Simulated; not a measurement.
Level of theory: DFT PBE, scalar-relativistic, plane waves, PAW. Settings: cutoff 420 eV, Γ-centred meshes spaced at most about 0.3 Å⁻¹, and about 0.25 Å⁻¹ or finer for metals (2π included), Gaussian smearing. No spin polarisation in the final relaxations.

These are static total energies at zero pressure.

Two forms of CrB were relaxed alike.

1.

```
CELL_PARAMETERS angstrom
1.46244 -3.91810 0.00000
1.46244 3.91810 0.00000
0.00000 0.00000 2.91429
ATOMIC_POSITIONS crystal
Cr 0.85473 0.14527 0.25000
Cr 0.14527 0.85473 0.75000
B 0.56457 0.43543 0.25000
B 0.43543 0.56457 0.75000
```

2.

```
CELL_PARAMETERS angstrom
0.00000 2.07978 2.07978
2.07978 0.00000 2.07978
2.07978 2.07978 0.00000
ATOMIC_POSITIONS crystal
Cr 0.00000 0.00000 0.00000
B 0.50000 0.50000 0.50000
```

**Question.** Which would you expect to be lower, and how large is the difference?

**Answer.** Cell 1 is lower, by 0.46 eV/atom. Cell 1 has the CrB type, space group Cmcm (No. 63), 8.3 Å³/atom and no gap on its mesh; cell 2 has the rock salt type, space group Fm-3m (No. 225), 9.0 Å³/atom and no gap. Counting B atoms around Cr (those within 1.25 times the shortest such distance or 1.15 times the sum of covalent radii), cell 1 has Cr 7 and cell 2 has Cr 6. Cell 1 holds B–B chains (shortest 1.77 Å); in cell 2 the shortest B–B distance is 2.94 Å. The denser one is the lower, and pressure would at first widen the difference. In cell 1, Cr is surrounded by 7 B at 2.16–2.27 Å; B has 2 B at 1.77 Å and 7 Cr at 2.16–2.27 Å. In cell 2, Cr has 6 B at 2.08 Å; B has 6 Cr at 2.08 Å. Origin: cell 1 is a cell as deposited in COD, relaxed; cell 2 was invented.

Trial moments died out on the coarse mesh in Cmcm and Fm-3m; another magnetic start might hold. With atoms moved at random, Cmcm came back. Other cells relaxed within their symmetry can be saddle points.

Wall-clock times with 2 to 4 atoms in the input, where recorded: PBE single point (2 runs), 9.5 to 30 s each; PBE cell relaxation (2 runs), 48 s to 5.6 min each. They ran on one thread of Intel Xeon at 2.5 GHz (Skylake/Cascade Lake). Launch command: `dft run input.yaml --threads 1 --pin off --max-ram 2560MiB --backend cpu --events-out ev --progress --plain --runs-dir out`. Each time covers all that its run computed. The hosts were shared with other jobs. The program was a development build.
